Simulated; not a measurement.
What does this script print? It uses an electronic-structure code through its Python package.

`edit.py`:
```python
"""Editing single keys of the input for LiHS."""

import logging
import sys

import dft as az

logging.basicConfig(stream=sys.stdout, format="[%(levelname)s] %(message)s")
log = logging.getLogger("dft_job")
log.setLevel(logging.INFO)

FUNCTIONAL = "r2scan"
CUTOFF_EV = 550
KGRID = (4, 6, 6)
FILLING = "fixed"


def main() -> None:
    system = (
        az.Lattice.from_parameters(6.15687, 5.61841, 5.51478, alpha=90, beta=90, gamma=90)
        .space_group(40, hermann_mauguin="Ama2")
        .atom("Li", (0.5, 0.0, 0.50166))
        .atom("H", (0.25, 0.5748, 0.55829))
        .atom("S", (0.75, 0.26171, 0.73705))
        .primitive()
    )

    base = (
        system.calculation()
        .functional(FUNCTIONAL)
        .pseudopotentials("paw")
        .basis(CUTOFF_EV)
        .accuracy("medium")
        .kpoints(*KGRID, shift=0.5)
        .occupations(FILLING)
        .band_table()
    )
    typed = base.input()
    rows = []
    for value in [0.1, 0.3, 0.6]:
        edited = typed.set(az.key.scf.mixing.beta, value)
        report = az.Session.from_dict(edited).plan().execute().report
        rows.append((value, report["free_energy_ev"], report["n_iterations"], len(report["eigenvalues_ev"][0]) if "eigenvalues_ev" in report else 0))
    log.info("          beta            F eV      iterations    bands listed")
    for row in rows:
        log.info(f"{str(row[0]):>14s}  {row[1]:14.5f}  {row[2]:14d}  {row[3]:14d}")
    print(edited.to_yaml())


if __name__ == "__main__":
    main()
```

```console
$ python edit.py
[INFO]           beta            F eV      iterations    bands listed
[INFO]            0.1     -2259.01151               8              15
[INFO]            0.3     -2259.01151               6              15
[INFO]            0.6     -2259.01151               6              15
crystal:
  lattice:
    a: 6.15687
    b: 5.61841
    c: 5.51478
    alpha: 90.0
    beta: 90.0
    gamma: 90.0
  space_group: 40
  setting:
    hermann_mauguin: Ama2
  atoms:
    - { symbol: Li, position: [0.5, 0.0, 0.50166] }
    - { symbol: H, position: [0.25, 0.5748, 0.55829] }
    - { symbol: S, position: [0.75, 0.26171, 0.73705] }
  reduce_to_primitive: true
accuracy: medium
basis:
  ecutwfc: 550.0
kpoints:
  mp_grid:
    grid: [4, 6, 6]
    shift: [0.5, 0.5, 0.5]
hamiltonian:
  xc: r2scan
  pseudopotentials:
    kind: paw
scf:
  occupations:
    method: fixed
  mixing:
    beta: 0.6
output:
  eigenvalues: true
```

Notes:
- These settings explore the input space; cutoff and mesh may be short of convergence.
- The structure is a deposited one; some such entries were measured under pressure or heat, so a shift against it needn't be the functional's error alone.
- Wall time of the script: 28 s on 1 thread of Arm Neoverse V2 (shared host), peak memory 0.52 GiB.
